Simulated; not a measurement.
## MgB2H8 — electric field gradients

The cell is a computed structure from the Materials Project (it need not be an observed phase).

Space group I-4m2 (No. 119); a = 8.2433, c = 10.0553 Å.

| site | Wyckoff | site symmetry | x | y | z |
| --- | --- | --- | --- | --- | --- |
| Mg1 | 2d | -4m2 | 0.5000 | 0.0000 | 0.2500 |
| Mg2 | 2a | -4m2 | 0.0000 | 0.0000 | 0.0000 |
| B | 8i | .m. | 0.5000 | 0.2694 | 0.3495 |
| H7 | 8i | .m. | 0.5000 | 0.2513 | 0.2286 |
| H11 | 8i | .m. | 0.5000 | 0.8572 | 0.4150 |
| H15 | 16j | 1 | 0.1255 | 0.8415 | 0.8767 |

One atom of each set is listed; the run and its k-mesh use a cell of 22 atoms with edges of 7.70, 7.70, 7.70 Å.

All values are calculated (DFT, PBE, plane waves and PAW, scalar-relativistic, 420 eV cutoff, Γ-centred 5×5×5 k-points, Fermi–Dirac smearing 0.02 eV), not measured.

Conventions: |V_zz| ≥ |V_yy| ≥ |V_xx|, η = (V_xx − V_yy)/V_zz, C_Q = eQV_zz/h. ν_Q = 3|C_Q|/[2I(2I − 1)].

Mg-25: I = 5/2, Q = 199.4 mb; ¹⁰B: I = 3, Q = 84.59 mb; 2H: I = 1, Q = 2.858 mb. Quadrupole moments are those of Pyykkö's year-2017 table.

(1) What field gradients does the calculation give at each kind of site?

Results:

(1) 

| site | atoms | first shell | C_Q (MHz) | η | ν_Q (MHz) |
| --- | --- | --- | --- | --- | --- |
| Mg1 | 1 | 8 H at 2.03–2.08 Å | 2.72 | 0.00 | 0.408 |
| Mg2 | 1 | 8 H at 2.08 Å | -3.00 | 0.00 | 0.451 |
| B | 4 | 4 H at 1.22–1.23 Å | 0.641 | 0.46 | 0.064 |
| H7 | 4 | 1 B at 1.22 Å; also 1 Mg at 2.08 Å | 0.118 | 0.21 | 0.178 |
| H11 | 4 | 1 B at 1.23 Å; also 1 Mg at 2.03 Å | 0.112 | 0.25 | 0.168 |
| H15 | 8 | 1 B at 1.22 Å; also 1 Mg at 2.08 Å | 0.118 | 0.20 | 0.178 |

An axis of threefold or higher order runs through Mg1 and Mg2, so V_zz lies along it and η is zero. At H7, H11 and H15 V_zz points along its bond to B (within 4°) in each case.

The lattice is static: at room temperature BH₄ may turn and average the couplings of its hydrogen.

Timing: the run behind this (22 atoms in its input) took 34 s of wall time on one thread of Arm Neoverse V2. The command was `dft run input.yaml --threads 1 --pin off --max-ram 2560MiB --backend cpu --events-out ev --progress --plain --runs-dir out`. The host was shared, so the time is rough. The program was a development build.
